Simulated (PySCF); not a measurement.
## AlP under changes of volume

One of the cells (20.246 Å³/atom); the others are scaled copies at fixed shape and fractional positions:

```
P Al
1.0
     0.00000    2.72550    2.72550
     2.72550    0.00000    2.72550
     2.72550    2.72550    0.00000
P Al
1 1
Direct
  0.75000 0.75000 0.75000
  0.00000 0.00000 0.00000
```

| Property | Result |
| --- | --- |
| Program | PySCF 2.14.0 |
| Functional | PBEsol |
| Potentials or basis | DZVP-MOLOPT-SR/GTH-PBE (potentials made for PBE) |
| k mesh | 6 × 6 × 6 |
| Occupations | fermi-dirac, width 0.05 eV |
| Spin | no spin polarisation |

```csv
volume (Å³/atom),energy over the lowest point (meV/atom),gap on the mesh (eV)
19.031,44.83,1.30
19.436,25.50,1.35
19.841,?,?
20.246,3.60,1.43
20.651,0.00,1.47
21.056,0.69,1.51
21.461,5.27,1.55
```

Task: What does the run at 19.841 Å³/atom give?

Result: Energy over the lowest point 11.94 meV/atom; gap on the mesh 1.39 eV.

Worked out: A Birch-Murnaghan fit of order 3 (a polynomial in V^(-2/3)) to the other rows has its minimum at 20.78 Å³/atom with B0 = V·E''(V) = 84 GPa and B' = 4.0. It gives 11.94 meV/atom at 19.841 Å³/atom, against the run's 11.94. A straight line through the other rows of the gap, of slope 2.05 eV per unit of ln V, gives 1.39 eV, against the run's 1.39.

Energies are extrapolated to zero smearing.

Caveats: the potentials were made for another functional, which shifts forces and pressure; the basis of atomic orbitals isn't converged, which shifts pressures, moduli and gaps.

A mesh can miss the band edges.

Run times: 7 timed runs behind this (inputs of 2 atoms) took 45 to 54 s of wall time each (median 51 s), on 4 threads of Intel Xeon at 2.5 GHz (Skylake/Cascade Lake). The hosts were shared with other jobs, which can slow a run.
